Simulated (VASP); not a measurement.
Runs of VASP 6.6.1 on LiHg. Symmetry: Pm-3m, No. 221, cubic system. The conventional cell has a = 3.287 Å, b = 3.287 Å, c = 3.287 Å, α = 90.00°, β = 90.00°, γ = 90.00°. Around Hg (site symmetry m-3m) lie 8 Li at 2.85 Å. Li (site symmetry m-3m) is surrounded by 8 Hg at 2.85 Å. 

```csv
level,potentials or basis,gap on the mesh (eV),pressure (GPa),relaxed volume (Å³/atom)
revPBE,"VASP PAW PBE potentials, release 64 (Hg, Li_sv)",none,0.1,19.76
vdW-DF-cx,"VASP PAW PBE potentials, release 64 (Hg, Li_sv)",none,0.1,(a)
RPBE,"VASP PAW PBE potentials, release 64 (Hg, Li_sv)",none,0.0,(b)
PW91,"VASP PAW PBE potentials, release 64 (Hg, Li_sv)",none,0.0,18.89
LDA,"VASP PAW LDA potentials, release 64 (Hg, Li_sv)",none,0.0,16.46
AM05,"VASP PAW PBE potentials, release 64 (Hg, Li_sv)",none,-0.1,-
optB88-vdW,"VASP PAW PBE potentials, release 64 (Hg, Li_sv)",none,0.0,18.59
BLYP,"VASP PAW PBE potentials, release 64 (Hg, Li_sv)",none,0.0,20.61
```

Alike in all rows: task relaxation of cell and atoms; no spin polarisation; cell relaxed; k mesh 8 × 8 × 8; cutoff (eV) 600; smearing fermi-dirac 0.05 eV.

Q: Estimate the missing entries.

A: (a) 17.89; (b) 20.01.

Caveats: the cutoff is under 1.25 times the usual one of these potentials, so pressure, stress and relaxed cells hold a basis-set (Pulay) error; the PAW data sets were made with another functional, which shifts forces and pressure a little (some runs); the relaxation stopped at its first step, so nothing moved (some runs); the volume moved by over 15 % at a fixed basis, so the end points are rough (some runs).

A k mesh can miss the band edges, and the runs leave out spin-orbit coupling on Hg.

A gap of «none» marks a metal or a gap under the smearing width.

Runs at the PBE level aren't shown here.

Wall-clock times with 2 atoms in the input: AM05 cell relaxation, 31 s; PW91 cell relaxation, 68 s; LDA cell relaxation, 84 s; revPBE cell relaxation, 88 s; BLYP cell relaxation, 1.9 min; optB88-vdW cell relaxation, 2.7 min; vdW-DF-cx cell relaxation, 2.8 min. They ran on one MPI rank of Intel Xeon Platinum 8375C (Ice Lake). Launch command: `mpirun -np 1 vasp_std > vasp.out`. Each time covers all that its run computed. The hosts were shared with other jobs, which can slow a run.
